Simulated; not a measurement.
## Ni₃Sn: do energies and stresses tell the same story?

The calculation used an electronic-structure code, DFT r2SCAN, scalar-relativistic, plane waves, PAW.

Plane waves to 500 eV, a k mesh through Γ of 12×12×8 on the computed 8-atom cell and Gaussian smearing (0.10 eV); no spin polarisation.

Relaxed cell: P6_3/mmc, a = 5.245 Å, b = 5.245 Å, c = 4.208 Å, α = 90.00°, β = 90.00°, γ = 120.00°, 8 atoms in the primitive cell. Whether it is the stable form of this composition wasn't checked.

Energies at zero smearing and pressures from the stress tensor, at volumes with shape and atoms relaxed:
```tsv
V (Å³/atom)	E − E(first) (meV/atom)	P (GPa)
11.781	0.00	13.36
12.157	-22.52	6.08
12.533	-29.37	-0.01
12.909	-23.12	-5.12
13.285	-5.89	-9.38
```

Check P = −dE/dV between neighbouring volumes, and get the bulk modulus from the pressures alone.

With 1 eV/Å³ = 160.2 GPa:
| middle V (Å³/atom) | −ΔE/ΔV (GPa) | mean P (GPa) |
| --- | --- | --- |
| 11.969 | 9.594 | 9.723 |
| 12.345 | 2.922 | 3.035 |
| 12.721 | -2.665 | -2.567 |
| 13.097 | -7.339 | -7.251 |

The two differ by 0.13 GPa at most. The mean of two end pressures misses the average over a step by about ΔV² P″/12, up to 0.11 GPa here; with that taken off 0.02 GPa remains. Around V = 12.533 Å³/atom, the two neighbours give B = −V ΔP/ΔV = 12.533 × 11.20 / 0.752 = 186.7 GPa, against B0 = 185.9 GPa from the Birch–Murnaghan fit of the energies.

A ferromagnetic start lost its moments in a first run, so spin was left out; other magnetic orders weren't tried.

Cost: 6 runs of about 39 core-minutes in all, on Arm Neoverse V2 (shared hosts).